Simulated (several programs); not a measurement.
## ZnIn2Te4 (I-4) from semi-empirical methods to plane-wave DFT

ZnIn2Te4 (started from an entry of an open crystallographic database), relaxed with r2SCAN in the unnamed code, was computed with several methods. It is tetragonal, I-4 (No. 82); a = 6.202 Å, c = 12.488 Å in the conventional setting, 34.31 Å³ an atom. Zn has 4 Te at 2.67 Å; In has 4 Te at 2.82 Å; Te has 1 Zn at 2.67 Å and 2 In at 2.82 Å. No spin polarisation and no zero-point or thermal motion.

```
CELL_PARAMETERS angstrom
-3.10092 3.10092 6.24397
3.10092 -3.10092 6.24397
3.10092 3.10092 -6.24397
ATOMIC_POSITIONS crystal
Zn 0.00000 0.00000 0.00000
In 0.50000 0.50000 0.00000
In 0.75000 0.25000 0.50000
Te 0.34747 0.39307 0.47865
Te 0.60693 0.08558 0.95440
Te 0.91442 0.86882 0.52135
Te 0.13118 0.65253 0.04560
```

Gaps and times are for a single point on this cell; volume and bulk modulus come from each method's own relaxation or energy curve at fixed shape, which is too stiff where a cell has free coordinates or axes. Times are rough, from shared hosts (Arm Neoverse V2; NVIDIA H100 80GB HBM3), and each method has its own mesh and cell size. A double dagger marks a value from a curve with shape and coordinates held. A star marks a curve whose lowest point is an end point. PM6 (MOPAC), PM7 (MOPAC), GFN2-xTB (tblite) treat a cluster of cells at its zone centre, which samples few k points: where these miss a band edge, the gap comes out too large for that reason alone. Gaps from k meshes are read at a limited set of points (mesh, symmetry points, PBE's band edges), so each method's own least gap may be somewhat smaller. xTB and the PM methods were fitted mostly to molecules, and can miss a solid's gap by electronvolts. Minimal bases can be far off for gaps. Times of the plane-wave rungs are withheld (a dash), since they come from other jobs, hosts and meshes; the meshes of hybrids and Hartree-Fock don't converge their gaps to the digits shown. GLLB-SC's gap includes the derivative discontinuity. d marks a direct gap, i an indirect one (no mark: not told apart), a dash a value that wasn't computed or didn't pass its checks.

```json
{"method": "PM7 (MOPAC)", "kind": "semi-empirical", "gap (eV)": "8.39", "own volume (Å³/atom)": "34.52‡", "bulk modulus (GPa)": "103‡", "atoms computed": "cluster", "processor time": "–"}
{"method": "PM6 (MOPAC)", "kind": "semi-empirical", "gap (eV)": "4.87", "own volume (Å³/atom)": "–", "bulk modulus (GPa)": "–", "atoms computed": "cluster", "processor time": "–"}
{"method": "GFN2-xTB (tblite)", "kind": "tight binding", "gap (eV)": "1.80", "own volume (Å³/atom)": "35.02‡", "bulk modulus (GPa)": "43‡", "atoms computed": "cluster", "processor time": "–"}
{"method": "light PBE (260 eV, its own mesh)", "kind": "light plane-wave", "gap (eV)": "0.92 d", "own volume (Å³/atom)": "–", "bulk modulus (GPa)": "–", "atoms computed": "7", "processor time": "5.1 s"}
{"method": "PBE+SOC", "kind": "semilocal", "gap (eV)": "0.67 d", "own volume (Å³/atom)": "–", "bulk modulus (GPa)": "–", "atoms computed": "7", "processor time": "–"}
{"method": "PBE/SZV (CP2K)", "kind": "small basis", "gap (eV)": "1.10 d", "own volume (Å³/atom)": "37.84*‡", "bulk modulus (GPa)": "–", "atoms computed": "7", "processor time": "–"}
{"method": "PBE", "kind": "semilocal", "gap (eV)": "0.94 d", "own volume (Å³/atom)": "35.20", "bulk modulus (GPa)": "37‡", "atoms computed": "7", "processor time": "–"}
{"method": "PBE/DZVP (CP2K)", "kind": "small basis", "gap (eV)": "0.93 d", "own volume (Å³/atom)": "35.79‡", "bulk modulus (GPa)": "37‡", "atoms computed": "7", "processor time": "–"}
{"method": "HSE06", "kind": "hybrid", "gap (eV)": "1.69 d", "own volume (Å³/atom)": "–", "bulk modulus (GPa)": "–", "atoms computed": "7", "processor time": "–"}
{"method": "GLLB-SC (GPAW)", "kind": "model potential", "gap (eV)": "1.63", "own volume (Å³/atom)": "–", "bulk modulus (GPa)": "–", "atoms computed": "7", "processor time": "–"}
{"method": "PBE0", "kind": "hybrid", "gap (eV)": "2.28 d", "own volume (Å³/atom)": "–", "bulk modulus (GPa)": "–", "atoms computed": "7", "processor time": "–"}
{"method": "r2SCAN", "kind": "semilocal", "gap (eV)": "1.36 d", "own volume (Å³/atom)": "34.31", "bulk modulus (GPa)": "43‡", "atoms computed": "7", "processor time": "–"}
```

Against HSE06 (1.69 eV) the nearest gap at the points sampled is that of GLLB-SC (GPAW) (-0.06 eV) and the farthest that of PM7 (MOPAC) (+6.70 eV). HSE06 is only a yardstick of convenience, and nearness to it can be luck.

Volumes against r2SCAN's: PBE +2.6 %.

Runs without a result: GFN1-xTB (tblite) (single point).

Only the rows marked +SOC include spin-orbit coupling.
